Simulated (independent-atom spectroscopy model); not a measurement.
Calculated for a thin film: kinematic factor at the mean atomic weight, Rutherford cross section in the laboratory frame with L'Ecuyer screening, area = atoms × cross section. Energy loss, isotope splitting and nuclear resonances are left out, resolution is ideal, and atoms about as light as the ion give no peak. Conditions: 1.5 MeV ⁴He ions, scattering angle 160°.

Question: Which composition gives this spectrum?

| energy (keV) | relative intensity |
| --- | --- |
| 860 | 7.4 |
| 1375 | 100.0 |

In this model the signal per atom, relative to the largest, is 0.0371 for the peak at 860, 1.00 for the peak at 1375.

A. Hf₃Si₂
B. Hf₂Si
C. HfSi
D. HfSi₂

Answer: D. Assignments: 860 Si, 1375 Hf. Intensity over signal per atom gives Si 7.4/0.0371 ≈ 200, Hf 100.0/1.00 ≈ 100, in the ratio 2 : 1.
